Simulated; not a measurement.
**TiAl: the effect of functional**

Crystal: TiAl.

```
Ti Al
1.0
     2.90499    0.00000    0.00000
    -1.45250    2.51580    0.00000
     0.00000    0.00000    4.73964
Ti Al
1 1
Direct
  0.00000 0.00000 0.00000
  0.33333 0.66667 0.50000
```

The cell comes from a database or a generator and needn't be the stable form of this composition.

The cell isn't the ideal one: volume scaled by 1.04.

Alike in all runs:

| Item | Value |
| --- | --- |
| Program | unnamed code |
| Task | single point |
| Potentials or basis | all-electron LAPW, scalar-relativistic |
| Cutoff | 219 eV (chosen from the basis error) |
| Basis error allowed | 0.001 eV/atom |
| k mesh | 11 × 11 × 6 |
| Occupations | fermi-dirac, width 0.05 eV |
| Spin | no spin polarisation |

Problem. One run gave: pressure -6.5 GPa. Which functional did it use?
A. PBEsol
B. LDA
C. r2SCAN

Solution. A.

```tsv
functional	pressure (GPa)
LDA	-9.5
PBEsol	-6.5
r2SCAN	-5.0
```

Wall times with 2 atoms in the input: PBEsol single point, 12 s; LDA single point, 12 s; r2SCAN single point, 17 s. They ran on one thread of Intel Xeon at 2.7 GHz. The times give a sense of scale, and aren't a controlled comparison. The hosts were shared, so the times are rough. The program was a development build.
